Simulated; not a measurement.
## NbN from LDA upwards

The starting cell is an entry of the Crystallography Open Database (1971):

```yaml
crystal:
  lattice:
    - [2.96700, 0.00000, 0.00000]
    - [-1.48350, 2.56950, 0.00000]
    - [0.00000, 0.00000, 5.53800]
  atoms:
    - { symbol: Nb, position: [0.33333, 0.66667, 0.25000] }
    - { symbol: Nb, position: [0.66667, 0.33333, 0.75000] }
    - { symbol: N, position: [0.00000, 0.00000, 0.00000] }
    - { symbol: N, position: [0.00000, 0.00000, 0.50000] }
```

Atoms and cell were relaxed at zero pressure with plane-wave PAW DFT (one set of PAW datasets, made under PBE, for all functionals; 420 eV; 12×12×6 Γ-centred mesh, fermi-dirac occupations of width 0.100 eV; no spin polarisation, no spin-orbit coupling, no dispersion correction), keeping the symmetry (P6_3/mmc, No. 194).

Problem. Which functional gives the smallest cell, and how wide is the spread?

Solution. The relaxed conventional cells:

```
functional  a (Å)  c (Å)  volume (Å³/atom)  formation energy (eV/atom)
       LDA  2.943  5.473             10.26                      -1.520
    PBEsol  2.959  5.506             10.44                      -1.314
       PBE  2.984  5.566             10.73                      -1.110
 the entry  2.967  5.538             10.56                           –
```

LDA gives the smallest volume and PBE the largest, 4.6 % more, the usual order, since LDA overbinds and PBE's gradient terms loosen the lattice. Against the entry's volume: LDA -2.8 %, PBEsol -1.1 %, PBE +1.7 %. No verdict is drawn from this: such phases often miss the ideal composition, so the entry may be off as well as the functionals. The formation energies span 0.41 eV an atom, lowest under LDA.

Caveats: each relaxation keeps the start's symmetry, so a distorted cell may lie lower; computed cells are at 0 K with fixed nuclei, while the entry holds thermal expansion, often some tenths of a per cent in volume and more in soft crystals; formation energies are at zero smearing against the elements' usual phases under the same functional, gases as free molecules, uncorrected.

Cost: 4 timed runs behind this (inputs of 4 atoms) needed 8.5 to 14 s of wall time each, on 2 threads of Intel Xeon Platinum 8488C (Sapphire Rapids). Launch command: `dft run input.yaml --threads 2 --pin off --max-ram 5632MiB --backend cpu --events-out ev --progress --plain --runs-dir out`. The hosts were shared with other jobs. The program was a development build.
